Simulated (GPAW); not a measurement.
## TiBr2 in GPAW: convergence with k mesh

TiBr2:

```
Br Ti
1.0
     3.62900    0.00000    0.00000
    -1.81450    3.14281    0.00000
     0.00000    0.00000    6.49200
Br Ti
2 1
Cartesian
  1.8145 1.0476 4.8690
  0.0000 2.0952 1.6230
  0.0000 0.0000 0.0000
```

- Program: GPAW 26.7.0
- Task: convergence study
- Functional: PBE
- Potentials or basis: GPAW PAW data sets (gpaw-data 1.2.1)
- Cutoff: 600 eV
- Basis: pw
- k mesh: 2 × 2 × 1
- Occupations: fermi-dirac, width 0.05 eV
- Spin: no spin polarisation

These are the settings of the first run; the series varies k mesh, with any setting tied to it.

Hardware: 1 thread of AMD EPYC 9R14 (Zen 4), with other jobs on the host.

Task: The values tried are 2 × 2 × 1, 3 × 3 × 2, 4 × 4 × 2, 5 × 5 × 3, 6 × 6 × 3, 8 × 8 × 4, 9 × 9 × 5, 11 × 11 × 6, loosest first. From which on does the pressure stay within 0.1 GPa of the tightest run that finished?

Result: From 4 × 4 × 2 on.

```tsv
k mesh	energy less the tightest run, at zero smearing (meV/atom)	pressure (GPa)	largest force (eV/Å)	gap on the mesh (eV)	SCF cycles	CPU time (s)	peak memory (GiB)
2 × 2 × 1	49.25	-0.33	0.296	0.056	11	3.7	0.16
3 × 3 × 2	-45.45	-1.49	0.252	0.000	10	5.7	0.17
4 × 4 × 2	15.57	-0.87	0.116	0.000	10	6.8	0.17
5 × 5 × 3	10.98	-0.90	0.083	0.000	10	8.9	0.17
6 × 6 × 3	-1.77	-1.01	0.074	0.000	10	12	0.18
8 × 8 × 4	2.94	-0.92	0.078	0.000	10	22	0.21
9 × 9 × 5	3.93	-0.92	0.074	0.000	10	30	0.23
11 × 11 × 6	0.00	-0.96	0.084	0.000	10	49	0.28
```

Against the tightest run, the gap on the mesh stays within 0.01 eV from 3 × 3 × 2 on. Not settled before the last step: the energy (to 1 meV/atom), the largest force (to 0.005 eV/Å). Meshes of other sizes hit other points, so gaps and Fermi surfaces needn't settle smoothly. The tightest run that finished is the yardstick and may itself not be fully converged.

Caveat, for the tightest run too: the cell's inner coordinates are idealised or old, which leaves forces on the atoms; this functional lacks dispersion, which binds the layers, so the pressure and a relaxed spacing across them are unreliable; semilocal functionals often make such compounds metallic where correlation or magnetic order opens a gap, which also shifts bond lengths.
